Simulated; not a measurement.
Levels of a Ga2Pt(1 1 1) slab: a plane-wave DFT calculation with the program.

Miller indices refer to the conventional cell of Fm-3m (No. 225), a = 6.008 Å, b = 6.008 Å, c = 6.008 Å, α = 90.00°, β = 90.00°, γ = 90.00°.

The slab has 9 planes, was cut to end in Ga at the top (+c) and Ga at the bottom, and its atoms stand where a relaxation without spin-orbit coupling left them. Listed are levels within 1.2 eV of the Fermi level, the 22 nearest at most. Weights are Löwdin projections on the datasets' atomic orbitals, as shares of the full norm: they are low for levels that spill into the vacuum or into shells that a dataset lacks. Two planes next to each face count as outer, 4 of 9 in all, so a level spread evenly over the slab has a weight near 0.44.

```yaml
crystal:
  lattice:
    - [4.24843, 0.00000, 0.00000]
    - [-2.12421, 3.67925, 0.00000]
    - [0.00000, 0.00000, 23.67206]
  atoms:
    - { symbol: Ga, position: [0.00000, 0.00000, 0.32521] }
    - { symbol: Pt, position: [0.66667, 0.33333, 0.35511] }
    - { symbol: Ga, position: [0.33333, 0.66667, 0.39006] }
    - { symbol: Ga, position: [0.66667, 0.33333, 0.46398] }
    - { symbol: Pt, position: [0.33333, 0.66667, 0.50000] }
    - { symbol: Ga, position: [0.00000, 0.00000, 0.53602] }
    - { symbol: Ga, position: [0.33333, 0.66667, 0.60994] }
    - { symbol: Pt, position: [0.00000, 0.00000, 0.64489] }
    - { symbol: Ga, position: [0.66667, 0.33333, 0.67479] }
```

Theory: DFT PBE, scalar-relativistic, plane waves, PAW.

Settings: cutoff 420 eV, Γ-centred mesh 9×9×1 on the computed 9-atom cell, Gaussian smearing of 0.10 eV; no spin polarisation. The cell repeats along c with a dipole correction in the vacuum.

Launched as
```bash
dft run input.yaml --threads 4 --pin off --max-ram 10240MiB --backend cpu --events-out ev --progress --plain --runs-dir out
```

66 s on 4 threads of Arm Neoverse V1, with other jobs on the host, peak memory 1.5 GiB

Levels at M (0.500, 0.000), in eV from the Fermi level, with weights (averaged over levels within 1.5 meV, which needn't be degenerate by symmetry):
| level | outer two planes of both faces |
| --- | --- |
| -1.136 | 0.44 |
| -0.400 | 0.48 |
| -0.350 | 0.58 |
| 0.181 | 0.72 |
| 0.629 | 0.32 |

Levels at Γ (0.000, 0.000), in eV from the Fermi level, with weights (averaged over levels within 1.5 meV, which needn't be degenerate by symmetry):
```csv
level,outer two planes of both faces
-0.068,0.40
```

Levels at K (0.333, 0.333), in eV from the Fermi level, with weights (averaged over levels within 1.5 meV, which needn't be degenerate by symmetry):
| level | levels within 1.5 meV | outer two planes of both faces |
| --- | --- | --- |
| -0.216 | 1 | 0.32 |
| 0.707 | 2 | 0.44 |

Bands cross the Fermi level. 1 of the listed levels have a weight of 0.6 or more on the outer planes; the nearest to the Fermi level is at 0.18 eV at M. The work function of the top face is 4.24 eV. In a slab this thin the states of the two faces can couple and split. Spin-orbit coupling is left out, which matters for the bands of heavy elements.
